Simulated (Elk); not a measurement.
# Ta (Im-3m) in Elk: equation of state

How stiff is Ta in PBEsol, and what volume does it want? The cell is scaled to several volumes.

Everything below comes from runs of Elk 11.2.3 (patched build). Logs are shortened: lines on timing, memory, paths and dates and some standing lists are left out, and cuts for length are marked.

**The experiment to reproduce.**

From “Pressure effects on the electronic structure and superconductivity of (TaNb)0.67(HfZrTi)0.33 high entropy alloy”, 2019, arxiv:1910.08312, for a bulk crystal of Ta: bulk modulus 194 GPa.

The runs below are set against these values where they give the same quantity.

## (1) The crystal as given

Symmetry: Im-3m, No. 229, cubic system. Conventional cell: a = 3.303 Å, b = 3.303 Å, c = 3.303 Å, α = 90.00°, β = 90.00°, γ = 90.00°. Ta (site symmetry m-3m) is surrounded by 8 Ta at 2.86 Å.

## (2) Equation of state, PBEsol, 16.93 Å³/atom (volume scaled by 0.94)

elk.in reads:

```
tasks
  0

xctype
  22

rgkmax
  10.0

gmaxvr
  20.0

lmaxapw
  10

lmaxo
  8

nrmtscf
  1.5

nxlo
  2

lorbcnd
  .true.

nempty
  8

epspot
  1e-06

epsengy
  1e-05

maxscl
  120

stype
  3

swidth
  0.001837466

tforce
  .true.

sppath
  './'

avec
  -3.05676608189 3.05676608189 3.05676608189
  3.05676608189 -3.05676608189 3.05676608189
  3.05676608189 3.05676608189 -3.05676608189

atoms
  1
  'Ta.in'
  1
  0.0000000000 0.0000000000 0.0000000000   0.000 0.000 0.000

ngridk
  11 11 11
```

Ta.in reads:

```
 'Ta'                                       : spsymb
 'tantalum'                                 : spname
  -73.0000                                  : spzn
   329847.8435                              : spmass
  0.234082E-06    2.5300    44.8877    700    : rminsp, rmt, rmaxsp, nrmt
  21                                        : nstsp
   1   0   1   2.00000  T                   : nsp, lsp, ksp, occsp, spcore
   2   0   1   2.00000  T
   2   1   1   2.00000  T
   2   1   2   4.00000  T
   3   0   1   2.00000  T
   3   1   1   2.00000  T
   3   1   2   4.00000  T
   3   2   2   4.00000  T
   3   2   3   6.00000  T
   4   0   1   2.00000  T
   4   1   1   2.00000  T
   4   1   2   4.00000  T
   4   2   2   4.00000  T
   4   2   3   6.00000  T
   4   3   3   6.00000  F
   4   3   4   8.00000  F
   5   0   1   2.00000  F
   5   1   1   2.00000  F
   5   1   2   4.00000  F
   5   2   2   3.00000  F
   6   0   1   2.00000  F
   1                                        : apword
    0.1500   0  F                           : apwe0, apwdm, apwve
   0                                        : nlx
   7                                        : nlorb
   0   2                                    : lorbl, lorbord
    0.1500   0  F                           : lorbe0, lorbdm, lorbve
    0.1500   1  F
   1   2                                    : lorbl, lorbord
    0.1500   0  F                           : lorbe0, lorbdm, lorbve
    0.1500   1  F
   2   2                                    : lorbl, lorbord
    0.1500   0  F                           : lorbe0, lorbdm, lorbve
    0.1500   1  F
   3   2                                    : lorbl, lorbord
    0.1500   0  F                           : lorbe0, lorbdm, lorbve
    0.1500   1  F
   3   2                                    : lorbl, lorbord
    0.1500   0  F                           : lorbe0, lorbdm, lorbve
   -0.8655   0  T
   0   2                                    : lorbl, lorbord
    0.1500   0  F                           : lorbe0, lorbdm, lorbve
   -2.6690   0  T
   1   2                                    : lorbl, lorbord
    0.1500   0  F                           : lorbe0, lorbdm, lorbve
   -1.3498   0  T
```

Potentials or basis: APW+lo converged.

The run is started by

```sh
$ OMP_NUM_THREADS=2 elk
```

INFO.OUT:

```text
┌─────────────────────────┐
│ Elk code version 11.2.3 │
└─────────────────────────┘

All units are atomic (Hartree, Bohr, etc.)

┌─────────────────────────────────────────────────┐
│ Ground-state run starting from atomic densities │
└─────────────────────────────────────────────────┘

Lattice vectors :
  -3.056766082       3.056766082       3.056766082
   3.056766082      -3.056766082       3.056766082
   3.056766082       3.056766082      -3.056766082

Reciprocal lattice vectors :
 -0.1961946629E-16   1.027750430       1.027750430
   1.027750430     -0.1961946629E-16   1.027750430
   1.027750430       1.027750430     -0.1961946629E-16

Unit cell volume      :    114.2474745
Brillouin zone volume :    2.171165836

Muffin-tin inner radius fraction :   0.1000000000E-01

Nuclei treated as point charges

Species : 1 (Ta)
 parameters loaded from : Ta.in
 name : tantalum
 nuclear charge    :   -73.00000000
 electronic charge :    73.00000000
 atomic mass :    329847.8435
 muffin-tin radius :    2.530000000
 number of radial points in muffin-tin :   1049
 inner part over the whole radius :   0.9954742359E-02
 number on inner part of muffin-tin    :    758
 approximate nuclear radius :   0.1005189763E-03
 number of mesh points to nuclear radius :    409
 atomic positions (lattice), magnetic fields (Cartesian) :
  1 :   0.00000000  0.00000000  0.00000000    0.00000000  0.00000000  0.00000000

Total number of atoms per unit cell :    1
Total muffin-tin volume :    67.83442887
 ratio of muffin-tin to unit cell volume :   0.5937499202

Spin treatment :
 spin-unpolarised

Number of Bravais lattice symmetries :   48
Number of crystal symmetries         :   48
Crystal has inversion symmetry
Real symmetric eigensolver will be used

k-point grid :     11    11    11
k-point offset :    0.000000000       0.000000000       0.000000000
k-point set is reduced with full crystal symmetry group
Total number of k-points :       56

Muffin-tin radius times maximum |G+k| :    10.00000000
 using average radius
Maximum |G+k| for APW functions       :    3.952569170
Maximum (1/2)|G+k|²                   :    7.811401522
Maximum |G| for potential and density :    20.00000000
Constant for pseudocharge density :   13
 order of it for each species :   20
 order of it for pair densities of each species (exact exchange by exxq0 0: 22) :   19
Radial integration step length :    1

G-vector grid sizes :     35    35    35
Number of G-vectors :    15587

[... 50 lines left out ...]
 Coulomb potential           :     -26672.348682532
 nuclear-nuclear             :     -1586.1104949549
 electron-nuclear            :     -35866.611740906
 Madelung                    :     -19502.585123143
 xc potential                :     -412.38730719216
 exchange                    :     -307.76892105826
 correlation                 :     -4.9562685550896
 electron entropic           :    -0.23040880717800E-03
 total energy                :     -15621.925580669
[... 9 lines left out ...]
Charges :
 core                        :    46.00000000
 valence                     :    27.00000000
 interstitial                :    1.961251443
 muffin-tins (core leakage)
  species : 1 (Ta)
   atom 1                    :    71.03874856     (  0.5007621553E-06)
 total in muffin-tins        :    71.03874856
 total calculated charge     :    73.00010146
 total charge                :    73.00000000
 error                       :   0.1014585249E-03

┌─────────────────┐
│ Loop number : 2 │
└─────────────────┘

Energies :
 Fermi                       :     0.30823773115836
 sum of occupied eigenvalues :     -9555.1679635840
 electron kinetic            :      17529.546550849
 core electron kinetic       :      16945.241846694
 Coulomb                     :     -32838.913735443
 Coulomb potential           :     -26672.265637251
 nuclear-nuclear             :     -1586.1104949549
 electron-nuclear            :     -35867.002109097
 Madelung                    :     -19502.780916817
 xc potential                :     -412.44887718180
 exchange                    :     -307.77573704907
 correlation                 :     -4.9563250823159
 electron entropic           :    -0.22902412375255E-03
 total energy                :     -15622.099475749
[... 9 lines left out ...]
Charges :
 core                        :    46.00000000
 valence                     :    27.00000000
 interstitial                :    1.959878361
 muffin-tins (core leakage)
  species : 1 (Ta)
   atom 1                    :    71.04012164     (  0.4984301114E-06)
 total in muffin-tins        :    71.04012164
 total calculated charge     :    73.00010152
 total charge                :    73.00000000
 error                       :   0.1015177216E-03

RMS change in Kohn-Sham potential (target) :   0.1189818215     (  0.1000000000E-05)
Absolute change in total energy (target)   :   0.1738950802     (  0.1000000000E-04)

[... 13 loops left out; their totals and residuals stand in TOTENERGY.OUT and RMSDVS.OUT ...]

┌──────────────────┐
│ Loop number : 16 │
└──────────────────┘

Energies :
 Fermi                       :     0.50865271387286
 sum of occupied eigenvalues :     -9545.1321842032
 electron kinetic            :      17535.319605790
 core electron kinetic       :      16946.064281042
 Coulomb                     :     -32843.816403510
 Coulomb potential           :     -26668.256897545
 nuclear-nuclear             :     -1586.1104949549
 electron-nuclear            :     -35880.782709804
 Madelung                    :     -19509.687954738
 xc potential                :     -412.19489244782
 exchange                    :     -308.02296798132
 correlation                 :     -4.9582727697759
 electron entropic           :    -0.23152503244981E-03
 total energy                :     -15621.478269997
[... 9 lines left out ...]
Charges :
 core                        :    46.00000000
 valence                     :    27.00000000
 interstitial                :    1.876514785
 muffin-tins (core leakage)
  species : 1 (Ta)
   atom 1                    :    71.12348522     (  0.4058729175E-06)
 total in muffin-tins        :    71.12348522
 total calculated charge     :    73.00010249
 total charge                :    73.00000000
 error                       :   0.1024939062E-03

RMS change in Kohn-Sham potential (target) :   0.8764675828E-08 (  0.1000000000E-05)
Absolute change in total energy (target)   :   0.9319001038E-05 (  0.1000000000E-04)

Convergence targets achieved

┌──────────────────┐
│ Loop number : 17 │
└──────────────────┘

Energies :
 Fermi                       :     0.50865271391289
 sum of occupied eigenvalues :     -9545.1321843562
 electron kinetic            :      17535.319605655
 core electron kinetic       :      16946.064280924
 Coulomb                     :     -32843.816403520
 Coulomb potential           :     -26668.256897490
 nuclear-nuclear             :     -1586.1104949549
 electron-nuclear            :     -35880.782709903
 Madelung                    :     -19509.687954775
 xc potential                :     -412.19489252120
 exchange                    :     -308.02296798277
 correlation                 :     -4.9582727697146
 electron entropic           :    -0.23152504426010E-03
 total energy                :     -15621.478270143
[... 9 lines left out ...]
Charges :
 core                        :    46.00000000
 valence                     :    27.00000000
 interstitial                :    1.876514777
 muffin-tins (core leakage)
  species : 1 (Ta)
   atom 1                    :    71.12348522     (  0.4058747862E-06)
 total in muffin-tins        :    71.12348522
 total calculated charge     :    73.00010249
 total charge                :    73.00000000
 error                       :   0.1024939042E-03

┌──────────────────────────────┐
│ Self-consistent loop stopped │
└──────────────────────────────┘

Wrote STATE.OUT

Warning : forces can be off the total's slope at a low rgkmax or by a GGA

Forces :
 species :    1 (Ta)
  atom :    1
   Hellmann-Feynman          :     0.00000000   -0.00000000   -0.00000000
   IBS                       :     0.00000000    0.00000000    0.00000000
   total force               :     0.00000000    0.00000000    0.00000000
   total magnitude           :     0.00000000
```

Wall time 16 s (2 threads of Arm Neoverse V2, shared host); peak memory 0.09 GiB.

Results:

```yaml
Free_energy: -425082.0789 eV
Band_gap_on_the_k_mesh: none (metal or under the smearing width)
Density_of_states_at_the_Fermi_level: 0.65 states/eV per cell
```

(Part 1 of 2 ends here.)
